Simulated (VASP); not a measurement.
YbB6:

```
CELL_PARAMETERS angstrom
4.14440 0.00000 0.00000
0.00000 4.14440 0.00000
0.00000 0.00000 4.14440
ATOMIC_POSITIONS crystal
Yb 0.00000 0.00000 0.00000
B 0.50000 0.50000 0.79300
B 0.50000 0.50000 0.20700
B 0.50000 0.79300 0.50000
B 0.79300 0.50000 0.50000
B 0.50000 0.20700 0.50000
B 0.20700 0.50000 0.50000
```

| Item | Value |
| --- | --- |
| Program | VASP 6.6.1 |
| Task | relaxation of cell and atoms |
| Functional | PBEsol |
| Potentials or basis | VASP PAW PBE potentials, release 64 (Yb, B) |
| Cutoff | 600 eV |
| k mesh | 6 × 6 × 6 |
| Occupations | gaussian, width 0.02 eV |
| Spin | collinear spin, ferromagnetic start |
| Starting moments | [1.0, 0.0, 0.0, 0.0, 0.0, 0.0, 0.0] μB |

At the start: pressure -3.1 GPa; volume 10.17 Å³/atom.

**Question.** Where does the relaxation end?

**Answer.** Over 9 steps the energy falls by 26.8 meV/atom and the volume is 9.82 Å³/atom (-3.4 %); space group Pm-3m (No. 221, to 0.05 Å); moment 0.00 μB per cell.

The path:
| step | energy change (eV) | largest force (eV/Å) | pressure (GPa) | volume (Å³) |
| --- | --- | --- | --- | --- |
| 1 | 0.0000 | 1.6992 | -3.13 | 71.18 |
| 2 | 0.4141 | 3.9005 | -1.62 | 69.15 |
| 3 | -0.1666 | 0.1170 | -3.91 | 70.44 |
| 4 | -0.1737 | 0.0685 | 1.49 | 68.13 |
| 5 | -0.1853 | 0.0747 | -1.14 | 69.22 |
| 6 | -0.1872 | 0.0591 | -0.06 | 68.76 |
| 7 | -0.1872 | 0.0589 | 0.15 | 68.72 |
| 8 | -0.1869 | 0.1067 | -0.05 | 68.75 |
| 9 | -0.1874 | 0.0015 | 0.02 | 68.73 |

Final structure:
```
Yb B
1.0
     4.09627    0.00000    0.00000
     0.00000    4.09627    0.00000
     0.00000    0.00000    4.09627
Yb B
1 6
Direct
  0.00000 0.00000 0.00000
  0.50000 0.50000 0.80007
  0.50000 0.50000 0.19993
  0.50000 0.80007 0.50000
  0.80007 0.50000 0.50000
  0.50000 0.19993 0.50000
  0.19993 0.50000 0.50000
```

Caveat: the PAW data sets were made with another functional, which shifts forces and pressure a little; without U or exact exchange the f levels are misplaced, which can close gaps and shift moments and volumes.

The PBEsol cell relaxation behind this (7 atoms in its input) took 36 min of wall time on 4 MPI ranks of Intel Xeon Platinum 8259CL (Skylake/Cascade Lake). Command: `mpirun -np 4 vasp_std > vasp.out`. The host was shared with other jobs.
